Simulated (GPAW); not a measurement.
Runs of GPAW 26.7.0 on CsPbBr3. It takes space group Pm-3m (No. 221, cubic). The conventional cell has a = 5.870 Å, b = 5.870 Å, c = 5.870 Å, α = 90.00°, β = 90.00°, γ = 90.00°. Around Pb (site symmetry m-3m) lie 6 Br at 2.94 Å. Cs (site symmetry m-3m) has 12 Br at 4.15 Å as nearest neighbours. Br (site symmetry 4/mmm) is surrounded by 2 Pb at 2.94 Å. Measurements of this composition are mostly on another form, of space group No. 62.

```tsv
task	level	potentials or basis	cell	optimizer	fmax	max steps	convergence	ranks	gap on the mesh (eV)	pressure (GPa)	relaxed volume (Å³/atom)
relaxation of cell and atoms	PBEsol+D3(BJ)	PAW data sets generated in the run's folder for this functional, pw	relaxed	BFGS	0.02 eV/Å	60	density=1e-05 forces=0.0001	-	2.46	0.1	38.65
single point	PBEsol	PAW data sets generated in the run's folder for this functional, pw	atoms moved at random, drawn with an rms of 0.05 Å	-	-	-	-	4	2.47	0.0	-
relaxation of cell and atoms	PBEsol+D3(BJ)+ATM	PAW data sets generated in the run's folder for this functional, pw	relaxed	BFGS	0.02 eV/Å	60	density=1e-05 forces=0.0001	-	2.46	0.1	38.80
relaxation of cell and atoms	PBEsol+D4	PAW data sets generated in the run's folder for this functional, pw	relaxed	BFGS	0.02 eV/Å	60	density=1e-05 forces=0.0001	-	(b)	0.0	39.40
relaxation of cell and atoms	PBEsol+D3	PAW data sets generated in the run's folder for this functional, pw	relaxed	BFGS	0.02 eV/Å	60	density=1e-05 forces=0.0001	-	(a)	0.0	39.09
relaxation of cell and atoms	PBEsol	PAW data sets generated in the run's folder for this functional, pw	relaxed	BFGS	0.02 eV/Å	60	density=1e-05 forces=0.0001	-	2.53	-0.1	40.45
```

Alike in all rows: no spin polarisation; k mesh 5 × 5 × 5; cutoff (eV) 600; smearing fermi-dirac 0.05 eV.

Q: Estimate the missing entries.

A: (a) 2.48; (b) 2.49.

Caveats: spin-orbit coupling is left out, which as a rule narrows the gap of such compounds by several tenths of an eV; an odd mesh through Γ misses points on the zone boundary, where band edges often lie; the real-space grid changes only in steps as the cell moves (some runs).

A k mesh can miss the band edges, and the runs leave out spin-orbit coupling on Br, Cs, Pb.

Cost: 6 timed runs behind this (inputs of 5 atoms) needed 41 s to 4.7 min of wall time each (median 4.3 min), on 1 to 4 threads or MPI ranks of Intel Xeon 6975P-C (Granite Rapids) or Intel Xeon at 2.5 GHz (Skylake/Cascade Lake). Of these: PBEsol single point, 41 s on 4 MPI ranks; PBEsol cell relaxation, 2.5 min on one thread; PBEsol+D4 cell relaxation, 4.1 min on one thread; PBEsol+D3(BJ) cell relaxation, 4.7 min on one thread; PBEsol+D3 cell relaxation, 4.7 min on one thread. Each time covers all that its run computed. The hosts were shared with other jobs.
